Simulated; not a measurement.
NbRh: the effect of functional

The system is NbRh.

```
Rh Nb
1.0
     2.89774    0.00000    0.00000
     0.00000    2.89774    0.00000
     0.00000    0.00000    3.88371
Rh Nb
1 1
Direct
  0.50000 0.50000 0.50000
  0.00000 0.00000 0.00000
```

The cell isn't the ideal one: volume scaled by 1.06.

Alike in all runs:

| Quantity | Value |
| --- | --- |
| Program | unnamed code |
| Task | single point |
| Potentials or basis | all-electron LAPW, scalar-relativistic |
| Basis error allowed | 0.001 eV/atom |
| k mesh | 9 × 9 × 7 |
| Occupations | fermi-dirac, width 0.05 eV |
| Spin | no spin polarisation |

```tsv
functional	cutoff	pressure (GPa)
LDA	236 eV (chosen from the basis error)	?
PBEsol	237 eV (chosen from the basis error)	-13.2
r2SCAN	237 eV (chosen from the basis error)	-9.2
```

What does the run with functional LDA give?

Pressure -17.8 GPa.

Time and hardware: 3 timed runs behind this (inputs of 2 atoms) took 16 to 25 s of wall time each, on one thread of AMD EPYC 7R43 (Zen 3). The hosts were shared, so the times are rough. The program was a development build.
